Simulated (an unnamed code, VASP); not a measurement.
Given: the input of a run of the unnamed code on ZrN.

input.yaml

```yaml
crystal:
  lattice:
    - [0.0, 2.3, 2.3]
    - [2.3, 0.0, 2.3]
    - [2.3, 2.3, 0.0]
  atoms:
    - { symbol: Zr, position: [0.5, 0.5, 0.5] }
    - { symbol: "N", position: [0.0, 0.0, 0.0] }
hamiltonian:
  xc: rpbe
  pseudopotentials: { kind: paw }
kpoints:
  mp_grid: { grid: [10, 10, 10] }
scf:
  occupations: { method: gaussian, width: 0.05 }
output:
  forces: true
  stress: true
  eigenvalues: true
```

Potentials or basis: unnamed-code PAW.

Launch:

```console
$ dft run input.yaml --threads 2 --pin off --max-ram 5632MiB --backend cpu --events-out ev --progress --plain --runs-dir out
```

**Question.** Set up the same calculation for VASP 6.6.1. Potentials there: VASP PAW PBE potentials, release 64 (Zr_sv, N).

**Answer.** As run (the cutoff follows the program's own potentials):

File INCAR:

```
  PREC = Accurate
  ENCUT = 520
  EDIFF = 1E-6
  ISMEAR = 0
  SIGMA = 0.05
  LREAL = F
  LASPH = T
  NELM = 80
  ALGO = Normal
  ISIF = 2
  LWAVE = F
  LCHARG = F
  GGA = RP
```

The input KPOINTS:

```
Automatic mesh
0
Gamma
  10 10 10
```

The input POSCAR:

```
ZrN
3.2527
    0.000000000000      0.707104866726      0.707104866726
    0.707104866726      0.000000000000      0.707104866726
    0.707104866726      0.707104866726      0.000000000000
Zr N
1 1
Direct
    0.5000000000      0.5000000000      0.5000000000
    0.0000000000      0.0000000000      0.0000000000
```

Potentials or basis: VASP PAW PBE potentials, release 64 (Zr_sv, N).

Launch:

```bash
$ cat potpaw_PBE.64/Zr_sv/POTCAR potpaw_PBE.64/N/POTCAR > POTCAR
$ mpirun -np 1 vasp_std > vasp.out
```

Both were run:

|  | VASP | unnamed code | unnamed code less VASP |
| --- | --- | --- | --- |
| gap on the k mesh at the Fermi level (eV) | none | none | - |
| pressure (GPa) | 3.2 | 2.9 | -0.21 |

A gap of «none» marks a metal or a gap that the smearing closes.

Caveats: the PAW data sets were made with another functional, which shifts forces and pressure a little (VASP); the pressure holds a Pulay correction of +0.3 GPa for the finite cutoff (unnamed code); the PAW data sets come from PBE, with cores solved anew for the run's functional, which leaves a small shift of forces and pressure (unnamed code).

How long it took:

- unnamed code: 0.58 s of wall time on 2 threads of an Intel Xeon 6975P-C (Granite Rapids), started by `dft run input.yaml --threads 2 --pin off --max-ram 5632MiB --backend cpu --events-out ev --progress --plain --runs-dir out`.

Each time is that of a single run on a shared host, so it is rough. A run may also have computed things that aren't shown. The unnamed code was a development build.
